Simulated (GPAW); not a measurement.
Runs of GPAW 26.7.0 on TePb. Symmetry: Pm-3m, No. 221, cubic system. Conventional cell: a = 4.002 Å, b = 4.002 Å, c = 4.002 Å, α = 90.00°, β = 90.00°, γ = 90.00°. Pb (site symmetry m-3m) has 8 Te at 3.47 Å as nearest neighbours. Te (site symmetry m-3m) has 8 Pb at 3.47 Å as nearest neighbours. Measurements of this composition are mostly on another form, of space group No. 225.

```csv
task,level,potentials or basis,spin,cell,k mesh,smearing,optimizer,fmax,max steps,convergence,band path,gap on the mesh (eV),pressure (GPa)
relaxation of cell and atoms,PBE,"GPAW PAW data sets (gpaw-data 1.2.1), pw",off,relaxed,7 × 7 × 7,fermi-dirac 0.05 eV,BFGS,0.01 eV/Å,40,density=1e-05 forces=0.0001,-,none,0.0
single point,PBE,"GPAW PAW data sets (gpaw-data 1.2.1), pw",off,as given,7 × 7 × 7,gaussian 0.011 eV,-,-,-,-,-,none,(a)
band structure,LDA,"the program's PAW data sets (release 1.2.1) made for this functional, pw","SOC, no magnetisation",as given,6 × 6 × 6,fermi-dirac 0.05 eV,-,-,-,-,"GXMGRX,MR",-,-4.5
band structure,LDA,"the program's PAW data sets (release 1.2.1) made for this functional, pw",off,as given,7 × 7 × 7,fermi-dirac 0.05 eV,-,-,-,-,"GXMGRX,MR",-,-4.2
```

Alike in all rows: cutoff (eV) 600.

**Question.** Estimate the missing entries.

**Answer.** (a) -0.2.

Caveats: the real-space grid changes only in steps as the cell moves (some runs); spin-orbit coupling was added after a scalar SCF, so levels and gaps hold it while energy, forces, pressure and moments don't (some runs); this program's spin-orbit splittings come out too wide for heavy elements (some runs); spin-orbit coupling is left out, which moves the levels of the heavy elements (some runs).

A k mesh can miss the band edges, and rows without SOC leave out spin-orbit coupling on Pb, Te.

A gap of «none» marks a metal or a gap under the smearing width.

Wall times with 2 atoms in the input: PBE single point, 27 s; PBE cell relaxation, 62 s; LDA band structure (2 runs), 64 to 81 s each. They ran on one thread of Arm Neoverse N1 or Arm Neoverse V1. The times give a sense of scale, and aren't a controlled comparison. The hosts were shared with other jobs.
